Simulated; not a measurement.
# CsI (Pm-3m): equation of state

Aim: energy against volume of CsI in PBE, for its equilibrium volume and stiffness.

Everything below comes from runs of the program. Logs are shortened: lines on timing, memory, paths and dates and some standing lists are left out, and cuts for length are marked.

### 1 The crystal as given

It takes space group Pm-3m (No. 221, cubic). Conventional cell: a = 4.567 Å, b = 4.567 Å, c = 4.567 Å, α = 90.00°, β = 90.00°, γ = 90.00°. Around Cs (site symmetry m-3m) lie 8 I at 3.95 Å. I (site symmetry m-3m) has 8 Cs at 3.95 Å as nearest neighbours.

### 2 Equation of state, PBE

Potentials or basis: all-electron LAPW, scalar-relativistic.

No new run: the results of the series are fitted here.

Results:

```
Equilibrium volume : 50.81 Å³/atom (rough: see the caveat)
Bulk modulus       : 9.9 GPa (rough)
```

Energy against volume, from the lowest point:
```csv
volume (Å³/atom),energy (meV/atom)
44.762,28.59
45.714,19.42
46.666,12.30
47.619,6.97
48.571,3.26
49.523,0.99
50.476,0.00
```

Caveat: the minimum lies near or beyond the end of the volumes run. Spin-orbit coupling is left out, which matters for the levels of Cs, I.

The PBE equation of state behind this (2 atoms in its input) took 22 s (wall time) on one thread of Intel Xeon 6975P-C (Granite Rapids). The host was shared, so the time is rough. The program was a development build.
